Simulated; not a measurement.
**LuSb, one cell by several methods**

```
Lu Sb
1.0
     0.00000    3.06972    3.03933
     3.06972    0.00000    3.03933
     3.06972    3.06972    0.00000
Lu Sb
1 1
Direct
  0.00000 0.00000 0.00000
  0.50000 0.50000 0.50000
```

Atom numbers follow the list: Lu1, Sb2.

The cell is the one relaxed in the Materials Project (mp-516), not relaxed further here; entries there can be hypothetical. The listed cell was then made from it by scaling, straining or moving an atom.

Spin–orbit coupling is left out, though it moves levels of the heavy atoms by tenths of an eV or more.

Levels of theory: DFT, PBEsol, PAW with the program's default frozen-core files, scalar-relativistic; DFT, PBEsol, all-electron PAW with datasets made for the crystal, scalar-relativistic; DFT, PBEsol, all-electron LAPW, scalar-relativistic.

For PAW: a Γ-centred 12×12×12 k mesh, Fermi–Dirac smearing of 0.03 eV, cutoff 420 eV, no spin polarisation; the PAW files were made with PBE, and the program remakes their frozen cores for this functional. The crystal-made all-electron datasets (AE datasets) take a cutoff of 340 eV at this cell. LAPW targets a basis error of 1 meV/atom. The runs share mesh, smearing and spin set-up. Plane-wave (PAW) pressures include the program's estimate of the Pulay term.

Stress and pressure are positive in compression.

The change that made this cell: x and y strained by +1 %, z held.

Spin–orbit coupling is left out, which moves gradients at and beside heavy atoms by some per cent and at worst by a factor of two.

In a metal, gradients converge slowly with the k mesh: the values move by tens of per cent from one mesh to another, at times in sign, so only the comparison on one mesh counts.

```csv
quantity,PAW,AE datasets,LAPW
pressure (GPa),-3.62,-3.61,-3.60
stress xx (GPa),-4.02,-4.00,-4.00
stress zz (GPa),-2.83,-2.82,-2.82
field gradient Vzz at Lu1 (10²¹ V/m²),-1.89,-2.01,–
field gradient Vzz at Sb2 (10²¹ V/m²),-1.41,-1.41,–
```

PAW's pressure differs from the LAPW value by -0.02 GPa.

Timing: 3 timed runs behind this (inputs of 2 atoms) took 19 to 48 s of wall time each, on one thread (processor not recorded). Launch command: `dft run input.yaml --threads 1 --pin off --max-ram 2048MiB --backend cpu --events-out ev --progress --plain --runs-dir out`. The program was a development build.
